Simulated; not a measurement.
The system is Cu2GeTe3.

```
Te Ge Cu
1.0
    -2.14839    6.32258    2.95852
     2.14839   -6.32258    2.95852
     2.14839    6.32258   -2.95852
Te Ge Cu
3 1 2
Direct
  0.98131 0.98131 0.00000
  0.67777 0.00506 0.67271
  0.33235 0.00506 0.32729
  0.26215 0.76215 0.50000
  0.56888 0.73671 0.83217
  0.90454 0.73671 0.16783
```

The cell comes from a database or a generator and needn't be the stable form of this composition.

- Program: an electronic-structure code
- Task: single point
- Functional: PBE
- Potentials or basis: built-in PAW
- Cutoff: 420 eV (not typed: the program's choice for these potentials)
- k mesh: 8 × 8 × 8
- Occupations: fermi-dirac, width 0.05 eV
- Spin: no spin polarisation

On this cell: pressure 1.8 GPa; largest force 0.132 eV/Å; band gap on the k mesh none (metal or under the smearing width).

The same run follows on a disturbed copy (atoms moved at random, drawn with an rms of 0.05 Å):

```xyz
6
Lattice="-2.1484 6.3226 2.9585 2.1484 -6.3226 2.9585 2.1484 6.3226 -2.9585" Properties=species:S:1:pos:R:3 pbc="T T T"
Te   -0.0052    0.0056    5.8041
Te   -0.0065    8.5407    0.0340
Te    0.0232    4.1066    0.0045
Ge    2.1293    0.0048    1.5310
Cu    2.1097    4.2089    1.4261
Cu   -0.0350    2.1166    4.3779
```

What does the disturbed cell give?

The energy (extrapolated to zero smearing) moves by +3.9 meV/atom; pressure 1.8 GPa; largest force 0.472 eV/Å; band gap on the k mesh none (metal or under the smearing width).

Forces on the atoms (eV/Å):
```
Te  -0.052 -0.018 -0.084
Te  -0.138 -0.240  0.020
Te  -0.316  0.266  0.230
Ge   0.084  0.031  0.164
Cu   0.277  0.033 -0.167
Cu   0.144 -0.071 -0.163
```

Stress tensor (GPa, compression positive):
```
1.51 0.05 0.56
0.05 1.93 0.01
0.56 0.01 1.90
```

Cost: of two timed runs behind this (PBE single point; inputs of 6 atoms), the shorter took 48 s of wall time and the longer 2.2 min, on 2 threads of Intel Xeon at 2.7 GHz. Launch command: `dft run input.yaml --threads 2 --pin off --max-ram 5120MiB --backend cpu --events-out ev --progress --plain --runs-dir out`. The hosts were shared, and the program was a development build.
